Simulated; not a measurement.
**Electron masses and the choice of a transistor channel**

Plane-wave DFT, PBE, scalar-relativistic PAW potentials, cutoff 420 eV, no spin-orbit coupling; no spin polarisation. Relaxed crystals whose conduction band edge is a single valley at Γ; masses by central differences along the Cartesian axes of the standard setting.

| crystal | gap (eV) | gap kind | m_x | m_y | m_z (mₑ) |
| --- | --- | --- | --- | --- | --- |
| InGaO₃ (P6_3/mmc) | 1.34 | indirect | 0.19 | 0.19 | 0.16 |
| GeS₂ (Fdd2) | 2.21 | indirect | 0.271 | 1.19 | 0.392 |
| ZnO (P6_3mc) | 0.74 | direct | 0.137 | 0.137 | 0.138 |
| AlN (P6_3mc) | 4.03 | direct | 0.296 | 0.296 | 0.282 |

Take a film 3 nm thick, normal along z, current along x, at 300 K. Work out the injection velocity, the density-of-states capacitance and the confinement shift.

For a non-degenerate gas v_T = √(2k_BT/πm_x) = 5.38×10⁶ cm/s ÷ √(m_x/mₑ); one valley with both spins has C_Q = e²√(m_x m_y)/πħ² = 66.9 μF/cm² × √(m_x m_y)/mₑ; hard walls lift the first subband by ħ²π²/(2m_z t²) = 376 meV nm² ÷ (t² m_z/mₑ).
| crystal | v_T (10⁷ cm/s) | C_Q (μF/cm²) | shift (meV) |
| --- | --- | --- | --- |
| InGaO₃ (P6_3/mmc) | 1.23 | 12.7 | 261 |
| GeS₂ (Fdd2) | 1.03 | 38.0 | 107 |
| ZnO (P6_3mc) | 1.45 | 9.2 | 303 |
| AlN (P6_3mc) | 0.99 | 19.8 | 148 |

With a gate oxide of 1 nm equivalent thickness (3.45 μF/cm²), which gives the most current per gate overdrive in the ballistic limit?

The gate capacitance is the series value C_G = 1/(1/C_ox + 1/C_Q), and the current goes as C_G v_T: ZnO (P6_3mc) 1.00, InGaO₃ (P6_3/mmc) 0.92, GeS₂ (Fdd2) 0.90, AlN (P6_3mc) 0.80 (relative). For an isotropic mass C_G v_T peaks where C_Q = C_ox, at about 0.05 mₑ. This measure doesn't part those within 10 % of the top value: ZnO (P6_3mc), InGaO₃ (P6_3/mmc), GeS₂ (Fdd2). C_Q is the degenerate value and v_T the non-degenerate one; at high drain bias only forward-going states fill, which halves C_Q, while degeneracy raises the velocity, so values within about 10 % of each other aren't ranked. Scattering and the charge centroid are left out, and so are side valleys, which confinement lifts less and can make the lowest. Members with gaps over 3 eV here are hard to dope and contact. Where the shift is over a third of the gap (ZnO (P6_3mc)) the band isn't parabolic that far up, so the true shift is smaller and the mass larger. Semilocal functionals give gaps too small and so, as a rule, masses too light.

Cost: about 51 core-minutes for the runs cited, on Arm Neoverse V2, Intel Xeon Processor @ 2.70GHz, Arm Neoverse V1 (shared hosts).